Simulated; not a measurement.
Space group Immm (No. 71). a = 2.707 Å, b = 3.784 Å, c = 8.300 Å, α = 90.00°, β = 90.00°, γ = 90.00°
| atom | site | symmetry | x | y | z |
| --- | --- | --- | --- | --- | --- |
| V | 2a | mmm | 0.0000 | 0.0000 | 0.0000 |
| Pt | 4i | mm2 | 0.5000 | 0.5000 | 0.8392 |

Equation of state of this VPt₂ structure (not necessarily the ground state), with shape and atoms relaxed at each volume where symmetry leaves them free. It has no gap at any of these volumes. Method: DFT PBEsol, scalar-relativistic, plane waves, PAW.

Settings: cutoff 420 eV, Γ-centred mesh 18×18×18 on the computed 3-atom cell, Gaussian smearing of 0.10 eV; no spin polarisation.

| V (Å³/atom) | E − E(largest V) (meV/atom) | P (GPa) |
| --- | --- | --- |
| 12.898 | 18.26 | 33.05 |
| 13.324 | -51.60 | 20.03 |
| 13.749 | -89.78 | 9.12 |
| 14.174 | -101.46 | 0.00 |
| 14.599 | -90.98 | -7.61 |
| 15.025 | -62.03 | -13.95 |
| 15.591 | 0.00 | -20.75 |

**Question.** Fit a third-order Birch–Murnaghan equation to E(V).

**Answer.** V0 = 14.17 Å³/atom, B0 = 277 GPa, B0' = 5.0.

Spin-orbit coupling is left out, which matters for the bands of heavy elements.

Wall time of the runs with 3 atoms in the input, where recorded: PBEsol fixed-volume relaxation (6 runs), 2.5 to 3.1 min each on one thread of Arm Neoverse V2; PBEsol cell relaxation, 7.4 min on one thread of Arm Neoverse V1. This isn't a like-for-like benchmark. The hosts were shared, so the times are rough. The program was a development build.
